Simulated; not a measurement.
Wanted: the native input for a run.

```
Task                : phonons
Functional          : PBE
Potentials or basis : built-in PAW
Cutoff              : 420 eV (not typed: the program's choice for these potentials)
k mesh              : 8 × 8 × 4
Occupations         : gaussian, width 0.01 eV
Spin                : collinear spin, ferromagnetic start
Starting moments    : [7.0, 7.0, 0.0, 0.0, 0.0] μB
```

Gd2O3:

```
Gd O
1.0
     3.72853    0.00000    0.00000
    -1.86426    3.22900    0.00000
     0.00000    0.00000    5.89413
Gd O
2 3
Direct
  0.33333 0.66667 0.24788
  0.66667 0.33333 0.75212
  0.33333 0.66667 0.64569
  0.66667 0.33333 0.35431
  0.00000 0.00000 0.00000
```

The cell comes from a database or a generator and needn't be the stable form of this composition.

These files were run (other wordings do the same):

input.yaml

```yaml
crystal:
  lattice:
    - [3.7285259174, 0.0, 0.0]
    - [-1.8642629587, 3.2289981632, 0.0]
    - [0.0, 0.0, 5.89412876]
  atoms:
    - { symbol: Gd, position: [0.3333333333, 0.6666666667, 0.24787675], spin: 7.0 }
    - { symbol: Gd, position: [0.6666666667, 0.3333333333, 0.75212325], spin: 7.0 }
    - { symbol: O, position: [0.3333333333, 0.6666666667, 0.64568913] }
    - { symbol: O, position: [0.6666666667, 0.3333333333, 0.35431087] }
    - { symbol: O, position: [0.0, 0.0, 0.0] }
hamiltonian:
  xc: pbe
  pseudopotentials: { kind: paw }
magnetization:
  spin_polarized: true
kpoints:
  mp_grid: { grid: [8, 8, 4] }
scf:
  occupations: { method: gaussian, width: 0.01 }
phonons:
  method: dfpt
  dielectric: true
  rigid_motions: translations
```

Potentials or basis: built-in PAW.

Command:

```sh
$ dft run input.yaml --threads 2 --pin off --max-ram 5632MiB --backend cpu --events-out ev --progress --plain --runs-dir out
```

Results of the run:

```
Band gap on the k mesh                                  : 2.96 eV, direct
Net moment                                              : 14.00 μB per cell
Absolute moment                                         : 14.00 μB per cell
Site moments                                            : Gd +6.77; O +0.01 μB
Electronic dielectric tensor (diagonal)                 : 4.96, 4.96, 4.78
Born charges (mean of the diagonal)                     : Gd +3.93; O -2.64, -2.59 e
Highest phonon frequency at Γ, LO-TO splitting left out : 462 cm⁻¹
Static dielectric tensor (diagonal)                     : 23.70, 23.70, 23.42
```

Caveat: spin-orbit coupling is left out, which moves the levels of the heavy elements; without U or exact exchange the f levels are misplaced, which can shift volumes.

Wall time 7.7 min on 2 threads of Intel(R) Xeon(R) Processor @ 2.70GHz, with other jobs on the host, peak memory 1.8 GiB.
